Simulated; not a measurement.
AgSbTe₂, DFT, PBE, PAW with the program's default frozen-core files, scalar-relativistic, run on 1 thread of Arm Neoverse V1 on a shared host.

The structure is an experimental refinement, used without relaxation.

Command: `dft run input.yaml --threads 1 --pin off --max-ram 3072MiB --backend cpu --events-out ev --progress --plain --runs-dir out`

```yaml
crystal:
  lattice:
    - [4.2898, 0.0, 0.0]
    - [0.0, 4.2898, 0.0]
    - [0.0, 0.0, 6.0667]
  atoms:
    - { symbol: Ag, position: [0.5, 0.5, 0.0] }
    - { symbol: Sb, position: [0.0, 0.0, 0.5] }
    - { symbol: Te, position: [0.0, 0.0, 0.0] }
    - { symbol: Te, position: [0.5, 0.5, 0.5] }
kpoints:
  mp_grid: { grid: [10, 10, 7] }
  band_path:
    path:
      - [0.0, 0.0, 0.0]
      - [0.0, 0.5, 0.0]
      - [0.5, 0.5, 0.0]
      - [0.0, 0.0, 0.0]
      - [0.0, 0.0, 0.5]
      - [0.0, 0.5, 0.5]
      - [0.5, 0.5, 0.5]
      - [0.0, 0.0, 0.5]
      - [0.0, 0.5, 0.0]
    npoints: 14
scf:
  occupations: { method: fermi_dirac, width: 0.05 }
hamiltonian:
  xc: pbe
  pseudopotentials: { kind: paw }
output:
  forces: true
  stress: true
  eigenvalues: true
  efg: { contact_densities: true }
  populations: true
  bader: true
  dos: { projected: true, de: 0.2, e_range: [-14, 8] }
  write_density: true
  write_potential: true
  elf: true
  volumetric_format: npy
```

Q: How large is the problem that the program sets up?

A: 84 irreducible k-points, 2173 plane waves at Γ, 40 bands.

Q: Estimate the wall time.

A: 57 s of wall time for 6 SCF iterations. Times on shared machines scatter by tens of per cent.

Q: And the same cell and mesh by full-potential LAPW, asked for forces, stress, eigenvalues, populations, dos and the same band path, on the same hardware?

A: 2.5 min.

Q: And the same cell and mesh by all-electron PAW (datasets made for this crystal), asked for forces, stress, eigenvalues, efg and the same band path, on the same hardware?

A: 51 s.
